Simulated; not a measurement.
A point defect in AlAs

Computed with an electronic-structure code, DFT PBE, scalar-relativistic, plane waves, PAW. (420 eV cutoff, 2×2×2 k-mesh, Gaussian smearing of 0.01 eV, collinear spin in charge 0 alone)

Host crystal, relaxed:

```
Al As
1.0
     4.04165    0.00000    0.00000
    -2.02083    3.50017    0.00000
     0.00000    0.00000    6.64117
Al As
2 2
Direct
  0.33333 0.66667 0.00070
  0.66667 0.33333 0.50070
  0.33333 0.66667 0.37530
  0.66667 0.33333 0.87530
```

Supercell of 16 atoms, rows in host cell vectors: 0 0 1; 2 0 0; 0 2 0. Atoms relax at the host's cell, keeping the symmetry that the supercell leaves at the site. The cell is small, so energies carry finite-size errors of tenths of an eV. The host's Kohn–Sham gap is 1.70 eV. Atoms are taken from and returned to the elements' standard states. Charged cells are corrected for image charges with the computed static dielectric tensor (mean 11.5) and aligned with the host's potential at far atoms (alignment terms reach 0.15 eV; the program doubts the alignment in some charges, where it is up to 0.15 eV). No band-filling term is added, and the Fermi level counts from the host's valence band top.

Starting moments were lost in some runs.

The defect is a foreign atom on an As site at (0.333, 0.667, 0.375) of the host cell.

```tsv
charge	E_f at the valence band top (eV)	over the neutral state (eV)	moment (μB)	largest move (Å)	atoms near the site
+1	-0.88	-1.25	0.00	0.09	4 Al at 2.57 Å
0	0.37	0.00	0.00	0.12	3 Al at 2.59 Å, 1 Al at 2.60 Å
-1	2.26	1.90	0.00	0.11	4 Al at 2.58 Å
```

Among the charges computed the stable one is +1 at the valence band top, changing to 0 at 1.25 eV. In charge -1 the extra carrier would gain by moving to a band edge of the host, so it isn't bound in the gap. In charge 0, -1 the cell has partly filled bands: a level of the defect may be part filled, the carrier may sit in the host's bands, or levels may cross between the k points, so transitions that involve it are doubtful.

Problem. Which element is it? Judge by the nearest distance in charge 0 and covalent radii.
A. Ba
B. Se
C. Rb
D. N
E. Y

Solution. B. The nearest neighbour is Al at 2.59 Å, and the summed covalent radii with Al are 3.36 Å for Ba, 1.92 Å for N, 3.41 Å for Rb, 2.41 Å for Se, 3.11 Å for Y, so Se fits best. Bonds can miss such sums by a tenth of an ångström or more.

This wurtzite form isn't the usual stable structure of the compound.

Cost: 4 runs of about 2.9 core-minutes in all, on Arm Neoverse V1 (shared hosts).